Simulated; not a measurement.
Crystal: BN.

```
N B
1.0
     2.50804    0.00000    0.00000
    -1.24671    2.17623    0.00000
    -0.63067   -1.08812    3.02254
N B
1 1
Direct
  0.66851 0.33238 0.98500
  0.97964 0.98350 0.00181
```

The cell comes from a database or a generator and needn't be the stable form of this composition.

* Program: an electronic-structure code
* Task: relaxation of cell and atoms
* Functional: HSE06
* Potentials or basis: built-in PAW
* Cutoff: 420 eV (not typed: the program's choice for these potentials)
* k mesh: 7 × 7 × 5
* Occupations: fermi-dirac, width 0.05 eV
* Spin: no spin polarisation

At the start: volume 8.25 Å³/atom.

**Question.** How do energy, volume and symmetry change on relaxing?

**Answer.** It ends after 30 steps and the volume is 10.91 Å³/atom (+32.3 %); space group Fmm2 (No. 42, to 0.05 Å).

Step by step:
```csv
step,energy change (eV),largest force (eV/Å),volume (Å³)
1,0.0000,2.8121,16.50
2,-0.1055,1.7631,17.23
3,-0.1557,0.0922,17.79
4,-0.1571,0.0505,18.12
5,-0.1575,0.0005,18.05
6,-0.1734,0.0007,18.05
7,-0.1782,0.0004,18.66
8,-0.1779,0.0011,19.30
9,-0.1777,0.0008,19.36
10,-0.1865,0.0005,19.36
11,-0.1868,0.0034,19.85
12,-0.1840,0.0030,20.56
13,-0.1858,0.0017,20.23
14,-0.1858,0.0017,20.23
15,-0.1900,0.0017,20.23
16,-0.1895,0.0020,20.61
17,-0.1888,0.0013,20.83
18,-0.1888,0.0013,20.83
19,-0.1912,0.0013,20.83
20,-0.1905,0.0004,21.14
21,-0.1902,0.0002,21.24
22,-0.1917,0.0002,21.24
23,-0.1911,0.0005,21.46
24,-0.1910,0.0004,21.51
25,-0.1919,0.0004,21.51
26,-0.1914,0.0005,21.68
27,-0.1914,0.0002,21.71
28,-0.1919,0.0002,21.71
29,-0.1916,0.0012,21.83
30,-0.1920,0.0011,21.83
```

Final structure:
```
N B
1.0
     2.49525   -0.00400   -0.00151
    -1.24383    2.16314    0.00156
    -0.62753   -1.07844    4.04760
N B
1 1
Direct
  0.65739 0.32462 0.99339
  0.99076 0.99127 0.99341
```

Caveat: the k mesh is coarse (spacing up to 0.44 Å⁻¹), so the values aren't converged, least of all with exact exchange; the volume moved by over 15 %; the plane-wave basis is chosen anew once the cell has moved, so the energies of steps on either side of that aren't comparable; the pressure holds a Pulay correction of +0.4 GPa for the finite cutoff; the PAW data sets come from PBE, with cores solved anew for the run's functional, which leaves a small shift of forces and pressure.

Timing: a run of the HSE06 cell relaxation behind this (2 atoms in its input) needed 16 min of wall time on 2 threads of Intel Xeon at 2.7 GHz, with a peak memory of 0.99 GiB. Launch command: `dft run input.yaml --threads 2 --pin off --max-ram 5632MiB --backend cpu --events-out ev --progress --plain --runs-dir out`. The host was shared with other jobs. The program was a development build.
